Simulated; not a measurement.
Runs of the program on CrN. It takes space group F-43m (No. 216, cubic). Conventional cell: a = 4.400 Å, b = 4.400 Å, c = 4.400 Å, α = 90.00°, β = 90.00°, γ = 90.00°. Around Cr (site symmetry -43m) lie 4 N at 1.91 Å. N (site symmetry -43m) is surrounded by 4 Cr at 1.91 Å. The cell comes from a database or a generator and needn't be the stable form of this composition.

```tsv
level	U	hubbard projectors	double counting	gap on the mesh (eV)	pressure (GPa)	moment (μB)	relaxed volume (Å³/atom)
PBEsol+U	Cr d U = 4 eV	ortho-atomic (the default)	fll (the default)	none	0.0	3.00	11.65
PBEsol+U	Cr d U = 3 eV	ortho-atomic (the default)	fll (the default)	none	0.0	2.36	(b)
PBEsol+U	Cr d U = 8 eV	ortho-atomic (the default)	fll (the default)	none	0.0	3.00	12.66
PBEsol+U	Cr d U = 1 eV	ortho-atomic (the default)	fll (the default)	none	0.0	2.05	(a)
PBEsol+U	Cr d U = 5 eV	ortho-atomic (the default)	fll (the default)	none	0.0	3.00	11.85
PBEsol+U	Cr d U = 2 eV	ortho-atomic (the default)	fll (the default)	none	0.0	2.24	10.54
PBEsol+U	Cr d U = 6 eV	ortho-atomic (the default)	fll (the default)	none	0.0	3.00	(c)
PBEsol	-	-	-	none	0.0	1.69	10.14
```

Alike in all rows: task relaxation of cell and atoms; potentials or basis built-in PAW; spin collinear, ferromagnetic start; cell relaxed; k mesh 10 × 10 × 10; cutoff (eV) 420; smearing fermi-dirac 0.05 eV.

Problem. Estimate the missing entries.

Solution. (a) 10.36; (b) 10.70; (c) 12.09.

Caveats: the plane-wave basis is chosen anew once the cell has moved, so the energies of steps on either side of that aren't comparable; a cell with one magnetic atom can't hold antiferromagnetic order, which such compounds often take; the PAW data sets come from PBE, with cores solved anew for the run's functional, which leaves a small shift of forces and pressure; the magnetic or orbital state may not be the lowest (some runs); the volume moved by over 15 % (some runs).

A gap of «none» marks a metal or a gap under the smearing width.

Wall-clock times with 2 atoms in the input: PBEsol cell relaxation, 18 s; PBEsol+U cell relaxation (7 runs), 16 to 38 s each. They ran on 2 threads of Intel Xeon Platinum 8375C (Ice Lake). Launch command: `dft run input.yaml --threads 2 --pin off --max-ram 5632MiB --backend cpu --events-out ev --progress --plain --runs-dir out`. The times give a sense of scale, and aren't a controlled comparison. The hosts were shared, and the program was a development build.
